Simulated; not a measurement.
Theory: DFT, PBE, PAW with the program's default frozen-core files, scalar-relativistic.

Fixed geometries (conventional cell, sites, source; prototypes and MP cells may be hypothetical) and settings:

SnSe: Fm-3m, a = 6.02 Å, b = 6.02 Å, c = 6.02 Å, α = 90.00°, β = 90.00°, γ = 90.00°; Sn 4a (0.000 0.000 0.000), Se 4b (0.500 0.000 0.000); COD 9008725, reported; 7×7×7 k mesh, smearing 0.01 eV, no spin
SnO: Fm-3m, a = 5.12 Å, b = 5.12 Å, c = 5.12 Å, α = 90.00°, β = 90.00°, γ = 90.00°; Sn 4a (0.000 0.000 0.000), O 4b (0.500 0.000 0.000); rocksalt type, relaxed by us; 14×14×14 k mesh, smearing 0.03 eV, no spin
SnAs: Fm-3m, a = 5.75 Å, b = 5.75 Å, c = 5.75 Å, α = 90.00°, β = 90.00°, γ = 90.00°; Sn 4b (0.500 0.000 0.000), As 4a (0.000 0.000 0.000); MP-relaxed cell mp-2182; 11×11×11 k mesh, smearing 0.03 eV, no spin
SnSb: Fm-3m, a = 6.13 Å, b = 6.13 Å, c = 6.13 Å, α = 90.00°, β = 90.00°, γ = 90.00°; Sn 4a (0.000 0.000 0.000), Sb 4b (0.500 0.000 0.000); COD 9008724, reported; 10×10×10 k mesh, smearing 0.05 eV, no spin
SnTe: Fm-3m, a = 6.31 Å, b = 6.31 Å, c = 6.31 Å, α = 90.00°, β = 90.00°, γ = 90.00°; Sn 4a (0.000 0.000 0.000), Te 4b (0.500 0.000 0.000); COD 9008726, reported; 11×11×11 k mesh, smearing 0.08 eV, no spin
Sn: I4_1/amd, a = 5.83 Å, b = 5.83 Å, c = 3.18 Å, α = 90.00°, β = 90.00°, γ = 90.00°; Sn 4a (0.000 0.000 0.000); COD 1534488, reported; 15×15×10 k mesh, smearing 0.05 eV, no spin
VSnRh2: I4/mmm, a = 4.06 Å, b = 4.06 Å, c = 7.29 Å, α = 90.00°, β = 90.00°, γ = 90.00°; V 2a (0.000 0.000 0.000), Sn 2b (0.500 0.500 0.000), Rh 4d (0.500 0.000 0.250); COD 1522974, reported; 10×10×13 k mesh, smearing 0.05 eV, cell moment 1.3 μB from parallel starts

Semilocal functionals give too small gaps and can close them; gaps under 0.4 eV may also close off the mesh.

No spin–orbit coupling, which matters for the heavy atoms here.

Question: Order by the Bader charge on Sn, lowest value first.
A. SnO (Fm-3m)
B. SnSe (Fm-3m)
C. VSnRh2 (I4/mmm)
D. SnSb (Fm-3m)
E. SnTe (Fm-3m)
F. Sn (I4_1/amd)
G. SnAs (Fm-3m)

Answer: F (0.00 e), D (+0.31 e), C (+0.48 e), E (+0.64 e), G (+0.68 e), B (+0.86 e), A (+1.25 e).

Timing: 7 timed runs behind this (inputs of 2 to 4 atoms) took 7.6 s to 2.8 min of wall time each (median 23 s), on one thread of Intel Xeon Platinum 8259CL (Skylake/Cascade Lake), where recorded. Some hosts were shared, and the program was a development build.
